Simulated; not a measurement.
# SrFeO3 (Pm-3m): phonons with PBE

Aim: the phonons of SrFeO3 with PBE.

All numbers are computed with an electronic-structure code; they aren't measurements. Logs are shortened: lines on timing, memory, paths and dates and some standing lists are left out, and cuts for length are marked.

**1. Starting point**

Symmetry: Pm-3m, No. 221, cubic system. Conventional cell: a = 3.829 Å, b = 3.829 Å, c = 3.829 Å, α = 90.00°, β = 90.00°, γ = 90.00°. Sr (site symmetry m-3m) is surrounded by 12 O at 2.71 Å. Fe (site symmetry m-3m) has 6 O at 1.91 Å as nearest neighbours. Around O (site symmetry 4/mmm) lie 2 Fe at 1.91 Å.

The cell is a database's computed one.

**2. Phonons, PBE, collinear spin, ferromagnetic start**

Contents of input.yaml:

```yaml
crystal:
  lattice:
    - [3.8288137933, 0.0, 0.0]
    - [0.0, 3.8288137933, 0.0]
    - [0.0, 0.0, 3.8288137933]
  atoms:
    - { symbol: Sr, position: [0.0, 0.0, 0.0] }
    - { symbol: Fe, position: [0.5, 0.5, 0.5], spin: 3.0 }
    - { symbol: O, position: [0.5, 0.5, 0.0] }
    - { symbol: O, position: [0.5, 0.0, 0.5] }
    - { symbol: O, position: [0.0, 0.5, 0.5] }
hamiltonian:
  xc: pbe
  pseudopotentials: { kind: paw }
magnetization:
  spin_polarized: true
kpoints:
  mp_grid: { grid: [6, 6, 6] }
scf:
  occupations: { method: fermi_dirac, width: 0.05 }
phonons:
  method: dfpt
```

Potentials or basis: built-in PAW.

On the command line:

```
> dft run input.yaml --threads 2 --pin off --max-ram 5632MiB --backend cpu --events-out ev --progress --plain --runs-dir out
```

The log of the run:

```text
Warning: RAYON_NUM_THREADS=2 ignored (pool sized by the plan → 2); use --threads N
zone centre: on kpoints.mp_grid the ground state, and the responses unless they are solved on pairs of k-points, stand on 64 of the mesh's 216 k-points, reduced under 8 symmetry operations, with k and −k counted as one. Each operation leaves every solved displacement unchanged or reverses it
Engine: dft, x86_64-unknown-linux-gnu
Pseudopotentials: kind: paw
Pseudopotential: Sr, paw, valence charge 10, recommended cutoff 420 eV (normal), Sr.paw
Pseudopotential: Fe, paw, valence charge 16, recommended cutoff 420 eV (normal), Fe.paw
Pseudopotential: O, paw, valence charge 6, recommended cutoff 420 eV (normal), O.paw
Functional definition: PBE
  parameter kappa = 0.804
  parameter beta = 0.06672455060314922
  exchange = pbe_x(kappa = kappa, mu = beta*pi^2/3)
  correlation = pbe_c(beta = beta)
Crystal: 5 atoms, lattice volume = 56.130 Å³
Basis set: ecut = 420 eV, 1045 PW (Γ), exchange–correlation on 54×54×54 points (8 copies of the dense FFT grid, shifted against one another)
Bands: 29, of which v1, the nominal top of the filled ones, is band 22 counted from 1 (21 counted from 0)
Symmetry: 48 space group operations
Space group: Pm-3m (ITA 221), of the structure as read, at distance tolerance 3.8e-5 Å
Magnetic group: BNS 221.92 (UNI 1594), of the structure as read, at distance tolerance 3.8e-5 Å
k-points: 20 of 216
Non-local potential: Sr, projectors of the file, l = 0: 3, l = 1: 2, l = 2: 2
Non-local potential: Fe, projectors of the file, l = 0: 3, l = 1: 2, l = 2: 3, l = 3: 1
Non-local potential: O, projectors of the file, l = 0: 2, l = 1: 2, l = 2: 1
PAW form: soft (Blöchl's): semilocal exchange-correlation on the pseudo side does not see the compensation charge
PAW one-centre angular grid: Sr, 110 points (default); XC on 64 Gauss nodes
PAW one-centre angular grid: Fe, 590 points (default); XC on 64 Gauss nodes
PAW one-centre angular grid: O, 110 points (default); XC on 64 Gauss nodes
Initial density: superposition of atomic densities (chi_scale 0.1, normalization cell, long waves kept (reshape's long-wave potential 0.00 eV rms))
Starting moments: Σ|m| = 3 μB on 1 of 5 sites
Initial wavefunctions: pseudopotential atomic-orbital guess
Functional: x = pbe(κ = 0.804, μ = 0.2195149727645171), c = pbe(β = 0.06672455060314922)
SCF 1 converged in 12 iterations: F = -9729.526696 eV  dr2 = 5.09e-9
a single point of the input's cell can leave the moments in the input for a lower state (scf.lower_state_search): this run first made a single point of its cell. This run's own SCFs start from the density of the state that the single point found, with the moments in the input. The single point stayed on the moments in the input.
k-points: 64 of 216 (irreducible under 8 space group operations)
Initial density: read from a saved state, or passed on in memory by an earlier SCF of this step, an earlier step, the calling program or the single point that the run made first
Stability of the state it starts from, as read at its close in the collinear treatment: not read negative (Ritz values of 1 − χ₀K, real part plus size of imaginary part, from 0.82 to 1.0, by its mixing steps under the symmetry group of the SCF that read it); its run was given moments
Starting moments: Σ|m| = 3 μB on 1 of 5 sites; this step starts from the density that it was given
iter 1 solved again at ethr=3.77e-6 eV; its pass at ethr=3.10e-3 eV (dr2=1.66e-3 eV) is discarded
SCF iter   1: F=—  HF=-9729.526695 eV  |F-HF|=—  |Δ(HF+E_count)|=         —  Δρ=1.89e-6 (↑1.89e-6 ↓1.46e-6)  dr2=4.05e-9  dr2_m=2.68e-10  M=3.405 μB ∫|m|=3.483 μB  β_m=0.65  ethr=3.77e-6  ⟨swp⟩=3.2  Hψ=26397  notcnv=0
eigensolver tolerance schedule: the retry pair's looser diagonalisation over-reported the residual by 409311.28 of it (diagonalisation noise at an unbounded share of the residual, at the tolerance the schedule requests for it); recorded, not acted on — ethr = c·dr2/N_el stays at c = 1.0e-1
preconditioner: auto → none  [metal: Δε(μ)=0.026 eV  Ē_g=13.000 eV  σ=0.050 eV  W_gap=0.13  n_scr=6 (ndim 8)  ℏωp=28.9 eV  f_vac=0.000  D(μ)=2.51/eV (n_scr^D=26)]
SCF iter   2: F=—  HF=-9729.526696 eV  |F-HF|=—  |Δ(HF+E_count)|=   8.36e-7  Δρ=2.09e-6 (↑2.09e-6 ↓1.08e-6)  dr2=3.33e-9  dr2_m=2.79e-10  M=3.405 μB ∫|m|=3.483 μB  β_m=0.34  ethr=9.20e-12  ⟨swp⟩=4.8  Hψ=12561  notcnv=0
SCF iter   3: F=—  HF=-9729.526696 eV  |F-HF|=—  |Δ(HF+E_count)|=  5.20e-10  Δρ=8.20e-7 (↑8.20e-7 ↓6.24e-7)  dr2=5.05e-10  dr2_m=6.64e-11  M=3.405 μB ∫|m|=3.483 μB  β_m=0.67  ethr=7.57e-12  ⟨swp⟩=2.2  Hψ=5426  notcnv=0
SCF iter   4: F=—  HF=-9729.526696 eV  |F-HF|=—  |Δ(HF+E_count)|=  4.29e-10  Δρ=4.31e-7 (↑2.81e-7 ↓4.31e-7)  dr2=1.96e-10  dr2_m=7.23e-12  M=3.405 μB ∫|m|=3.483 μB  β_m=0.68  ethr=1.15e-12  ⟨swp⟩=2.0  Hψ=5859  notcnv=0
SCF iter   5: F=—  HF=-9729.526696 eV  |F-HF|=—  |Δ(HF+E_count)|=  1.13e-10  Δρ=4.39e-7 (↑4.39e-7 ↓1.96e-7)  dr2=6.75e-11  dr2_m=3.39e-11  M=3.405 μB ∫|m|=3.483 μB  β_m=0.60  ethr=1.00e-12  ⟨swp⟩=2.1  Hψ=6422  notcnv=0
SCF iter   6: F=—  HF=-9729.526696 eV  |F-HF|=—  |Δ(HF+E_count)|=  5.46e-12  Δρ=2.72e-7 (↑2.72e-7 ↓1.63e-7)  dr2=1.23e-11  dr2_m=2.00e-11  M=3.405 μB ∫|m|=3.483 μB  β_m=0.80  ethr=1.00e-12  ⟨swp⟩=1.0  Hψ=3712  notcnv=0
SCF iter   7: F=—  HF=-9729.526696 eV  |F-HF|=—  |Δ(HF+E_count)|=  1.09e-11  Δρ=1.81e-7 (↑1.81e-7 ↓1.36e-7)  dr2=1.57e-11  dr2_m=5.60e-12  M=3.405 μB ∫|m|=3.483 μB  β_m=0.83  ethr=1.00e-12  ⟨swp⟩=1.0  Hψ=3712  notcnv=0
SCF iter   8: F=—  HF=-9729.526696 eV  |F-HF|=—  |Δ(HF+E_count)|=  7.28e-12  Δρ=1.26e-7 (↑1.26e-7 ↓9.99e-8)  dr2=8.12e-12  dr2_m=2.20e-12  M=3.405 μB ∫|m|=3.483 μB  β_m=0.92  ethr=1.00e-12  ⟨swp⟩=1.0  Hψ=3712  notcnv=0
SCF iter   9: F=-9729.526696 eV  HF=-9729.526696 eV  |F-HF|=0.00e0  |Δ(HF+E_count)|=  5.46e-12  Δρ=6.55e-8 (↑3.29e-8 ↓6.55e-8)  dr2=2.33e-12  dr2_m=6.72e-13  M=3.405 μB ∫|m|=3.483 μB  ethr=1.00e-12  ⟨swp⟩=4.0  Hψ=14990  notcnv=0
SCF 2 converged in 9 iterations: F = -9729.526696 eV  dr2 = 2.33e-12
DFPT response loops at Γ: preconditioner auto → Kerker (q_TF=auto, 2.620 Å⁻¹) (partly filled bands, converged f_vac=0.000); β = 1.00, the filter's whole step (`scf.mixing.beta` (0.30) is not read by the response loops under this deck's `scf.mixing.preconditioner`; to damp them name `kerker` or `kerker_dos`, under which they read `scf.mixing.beta`, and type it under 1.00, their step now; both keys bind the ground state too); Broyden in place of MSR1
SCF converged after 9 iterations
Magnetization: 3.4047 μB (23.7024 up, 20.2976 down)
Absolute magnetization: 3.4886 μB (∫|ρ↑−ρ↓|, with the PAW one-centre terms)
Spin contamination: 0.0507 ħ² per cell (⟨S²⟩ above its minimum at these occupations)
Per-site moments (μB) at R_I (Å): [(0.009577545497364521, 1.116794331321495), (2.628267762990175, 0.789692844868125), (0.1512434405066216, 0.789692844868125), (0.1512434405066216, 0.789692844868125), (0.15124344050662045, 0.789692844868125)]
Free energy (F): -9729.526696 eV
Harris-Foulkes:  -9729.526696 eV  (|F-HF|=0.00e0)
Internal energy: -9729.507296 eV  (E = F + TS)
E sigma→0 (E₀):  -9729.516996 eV
Entropy (-TS):   -0.019400 eV (-3.880 meV/atom)
Fermi energy:    11.114934 eV
--- Per-component energies (eV) ---
  E_band       = -351.297772
  E_kinetic    = 1115.132768
  E_local      = -4347.564479  (includes V_loc(G=0)·N_el)
  E_nonlocal   = 562.970909
  E_hartree    = 1676.245209
  E_xc         = -513.230010
  E_vxc        = -597.286335  (∫ρ·V_xc dr)
  E_paw        = -4530.062417  (= ΣΔE_a)
  E_vpaw       = -437.049757  (= ΣTr[D̂ρ^β])
  E_aug_tail   = 0.008605  (compensation charges beyond the density's cutoff)
  E_ewald      = -3693.007883
  E_smearing   = -0.019400  (= −TS)
  E_closure    = -0.000000  (closes the sum)
  Σ components = -9729.526696   (vs F -9729.526696, Δ=0.00e0)
--- Band table (eV; the first three rows and the last of 128) ---
  k-point 0 ↑: bands = ["-79.1000", "-45.0830", "-45.0830", "-45.0830", "-21.9193", "-7.7975", "-6.2929", "-6.2929", "-3.9361", "-3.9361", "-3.9361", "6.4352", "6.4352", "6.4352", "7.4174", "7.4174", "7.4174", "8.9343", "8.9343", "9.0183", "9.0183", "9.0183", "9.7920", "9.7920", "9.7920", "16.1258", "16.1258", "17.1772", "18.8236"]
  k-point 1 ↑: bands = ["-79.1000", "-45.0835", "-45.0830", "-45.0830", "-21.9112", "-7.7857", "-6.3874", "-6.2820", "-3.9178", "-3.9178", "-3.7713", "5.7977", "6.3988", "6.3988", "7.1743", "7.1743", "7.4238", "8.5243", "8.7822", "8.9424", "9.1698", "9.1698", "9.8205", "9.8205", "10.4713", "16.5938", "16.6034", "17.8190", "18.8624"]
  k-point 2 ↑: bands = ["-79.1000", "-45.0844", "-45.0829", "-45.0829", "-21.8950", "-7.8032", "-6.4771", "-6.2600", "-3.8807", "-3.8807", "-3.4963", "4.8531", "6.3604", "6.3604", "6.7532", "6.7532", "7.4367", "7.9392", "8.3850", "8.9415", "9.2753", "9.2753", "9.9979", "9.9979", "11.3140", "17.5649", "17.6812", "18.9445", "19.4348"]
  k-point 63 ↓: bands = ["-75.7236", "-41.7982", "-41.7982", "-41.7982", "-21.8267", "-6.1656", "-6.1656", "-6.1656", "-4.2351", "-4.2351", "-4.2351", "4.1562", "5.7412", "5.7412", "6.6923", "6.6923", "6.6923", "10.6145", "10.6145", "10.6145", "12.4269", "12.4269", "12.4269", "15.4791", "15.4791", "17.8188", "17.8188", "17.8188", "20.7301"]
--- Phonons (Γ-DFPT): 4 representative perturbations + reference, on 64 of 216 k-points (Σ response iterations 12) ---
  k mesh reduced under 8 symmetry operations, with k and −k counted as one. Each operation leaves every solved displacement unchanged or reverses it
  ASR residual: 3.692e-4 → 0.000e0 eV/Å²; symmetrization residual: 4.003e-6 eV/Å²
  ASR residual per site (eV/Å²): 7.21e-5 1.41e-4 3.69e-4 3.69e-4 3.69e-4
  Γ frequencies (cm⁻¹): 0.00 0.00 0.00 159.42 159.42 159.42 249.94 249.94 249.94 268.91 268.91 268.91 510.39 510.39 510.39
  non-analytic LO–TO correction: not included (Born effective charges unavailable; polar crystals: no LO–TO splitting at Γ)
```

It took 70 s on 2 threads of Intel Xeon at 2.70GHz, shared host; peak memory 0.87 GiB.

Results:

```yaml
Free_energy: -9729.5267 eV
Band_gap_on_the_k_mesh: none (metal or under the smearing width)
Net_moment: 3.40 μB per cell
Absolute_moment: 3.49 μB per cell
Site_moments: Sr +0.01; Fe +2.63; O +0.15 μB
Highest_phonon_frequency_at_Γ: 510 cm⁻¹
```

Phonon frequencies in cm⁻¹ (negative: imaginary):
```csv
q point,frequencies
"(0.000, 0.000, 0.000)",0 0 0 159 159 159 250 250 250 269 269 269 510 510 510
```

Caveat: a cell with one magnetic atom can't hold antiferromagnetic order, which such compounds often take; semilocal functionals often make such compounds metallic where correlation or magnetic order opens a gap, which also shifts bond lengths.
